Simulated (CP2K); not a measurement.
ScB2:

```xyz
3
Lattice="3.1500 0.0000 0.0000 -1.5750 2.7280 0.0000 0.0000 0.0000 3.5200" Properties=species:S:1:pos:R:3 pbc="T T T"
Sc    0.0000    0.0000    0.0000
B     1.5750    0.9093    1.7600
B     0.0000    1.8187    1.7600
```

Base run:

- Program: CP2K 2026.2
- Functional: SCAN
- Potentials or basis: POTENTIAL_UZH Sc GTH-SCAN-q11, B GTH-SCAN-q3; TZVP-MOLOPT-SCAN-GTH basis
- Density cutoff: 9184 eV
- k mesh: 10 × 10 × 8
- Occupations: fermi-dirac, width 0.1 eV
- Spin: no spin polarisation

Its results: band gap on the k mesh none (metal or under the smearing width); pressure -2.5 GPa.

Task: The run is repeated on the same cell with these changes: functional from SCAN to r2SCAN; occupations from fermi-dirac, width 0.1 eV to fermi-dirac, width 0.01 eV. What comes out?

Result: Band gap on the k mesh none (metal or under the smearing width); pressure -1.7 GPa.

Caveats: the basis of atomic orbitals isn't converged, which shifts pressures, moduli and gaps.

Not every run made on this cell is shown here.

Wall-clock times with 3 atoms in the input: r2SCAN band structure, 7.4 min; SCAN band structure, 8.6 min. They ran on one thread of Intel Xeon Platinum 8375C (Ice Lake). Each time covers all that its run computed. The hosts were shared with other jobs, which can slow a run.
